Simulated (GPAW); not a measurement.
Crystal: Rh.

```
Rh
1.0
     0.00000    1.89785    1.89785
     1.89785    0.00000    1.89785
     1.89785    1.89785    0.00000
Rh
1
Direct
  0.00000 0.00000 0.00000
```

- Program: GPAW 26.7.0
- Task: relaxation of cell and atoms
- Functional: PBEsol
- Dispersion: D3(BJ)
- Potentials or basis: PAW data sets generated in the run's folder for this functional
- Cutoff: 600 eV
- Basis: pw
- k mesh: 12 × 12 × 12
- Occupations: fermi-dirac, width 0.05 eV
- Spin: no spin polarisation

At the start: pressure -8.7 GPa; volume 13.67 Å³/atom.

Where does the relaxation end?

Over 3 steps the energy falls by 11.3 meV/atom and the volume is 13.27 Å³/atom (-2.9 %); space group Fm-3m (No. 225, to 0.05 Å).

Step by step:
```
step  energy change (eV)  largest force (eV/Å)  pressure (GPa)  volume (Å³)
   1              0.0000                0.0000           -8.67        13.67
   2             -0.0113                0.0000            0.62        13.24
   3             -0.0113                0.0000           -0.03        13.27
```

Final structure:
```
Rh
1.0
     0.00000    1.87919    1.87919
     1.87919    0.00000    1.87919
     1.87919    1.87919    0.00000
Rh
1
Direct
  0.00000 0.00000 0.00000
```

Caveat: the real-space grid changes only in steps as the cell moves; pairwise dispersion overbinds metals, which lowers pressure and volume.

The PBEsol+D3(BJ) cell relaxation behind this took 35 s on one thread of Intel Xeon Platinum 8488C (Sapphire Rapids). The host was shared, so the time is rough.
